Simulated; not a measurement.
# Straining HfB

Computed with DFT PBE, scalar-relativistic, plane waves, PAW. (420 eV cutoff, 12×12×10 k-mesh, Gaussian smearing of 0.10 eV, no spin polarisation)

The relaxed crystal:

```
CELL_PARAMETERS angstrom
2.41690 2.41690 0.00000
-2.41690 2.41690 0.00000
0.00000 0.00000 4.83380
ATOMIC_POSITIONS crystal
Hf 0.50000 0.50000 0.00000
Hf 0.00000 0.00000 0.50000
B 0.00000 0.00000 0.00000
B 0.50000 0.50000 0.50000
```

Deformation: shear that moves c along a by the strain times its height over the a-b plane, the cell held and the atoms relaxed, all within the symmetry that the strain leaves. Energies are extrapolated to zero smearing. On this cell's mesh the reference holds a stress of up to 0.19 GPa.

Spin–orbit coupling is left out, which can shift energies with elements as heavy as these.

(1) Give the structure at +6.0 %.

## Answers

(1)
```
CELL_PARAMETERS angstrom
2.41690 2.41690 0.00000
-2.41690 2.41690 0.00000
0.20508 0.20508 4.83380
ATOMIC_POSITIONS crystal
Hf 0.50000 0.50000 0.00000
Hf 0.00000 0.00000 0.50000
B 0.00000 0.00000 0.00000
B 0.50000 0.50000 0.50000
```
Space group C2/m (12), 9.1 meV/atom over the relaxed crystal.

Cost: 6 of the runs behind this (PBE single point; inputs of 4 atoms) took 18 to 52 s of wall time each (median 46 s), on one thread (processor not recorded). The program was a development build.
